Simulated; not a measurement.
AlN (P6_3mc) from a database structure (r2SCAN geometry), in the program:

```xyz
4
Lattice="3.1067 0.0000 0.0000 -1.5533 2.6905 0.0000 0.0000 0.0000 4.9786" Properties=species:S:1:pos:R:3 pbc="T T T"
Al    1.5533    0.8968    2.4853
Al    0.0000    1.7937    4.9746
N     1.5533    0.8968    4.3851
N     0.0000    1.7937    1.8958
```

G0W0@PBE with 308 empty bands, a screening cutoff of 220 eV and a 6×6×4 mesh (PAW, contour deformation) gives 5.947 eV over the mesh points, from a PBE gap of 4.232 eV; it sums over 316 bands with 313 plane waves in the screening and a wave cutoff of 420 eV. The G0W0 figures hold for the stated bands, cutoff and mesh and aren't extrapolated. (Simulation; spin polarisation is off.)

Q: Estimate the gap with starting point PBE0.

A: 6.803 eV (+0.856 eV), from a Kohn-Sham gap of 6.326 eV.

Q: Estimate the gap with starting point r2SCAN.

A: 6.303 eV (+0.356 eV), from a Kohn-Sham gap of 4.880 eV.

Q: Estimate the gap with potentials of the kind norm-conserving.

A: 5.964 eV (+0.017 eV), from a Kohn-Sham gap of 4.234 eV.

Q: Estimate the gap with mesh 12×12×6, empty bands 67, screening cutoff 80 eV.

A: 5.659 eV (-0.288 eV), from a Kohn-Sham gap of 4.233 eV.

Run times: 5 timed runs behind this (inputs of 4 atoms) needed 8.6 s to 3 min of wall time each (median 20 s), on one NVIDIA H100 GPU, with 4 threads of AMD EPYC 7R13 (Zen 3). The hosts were shared with other jobs. The program was a development build.
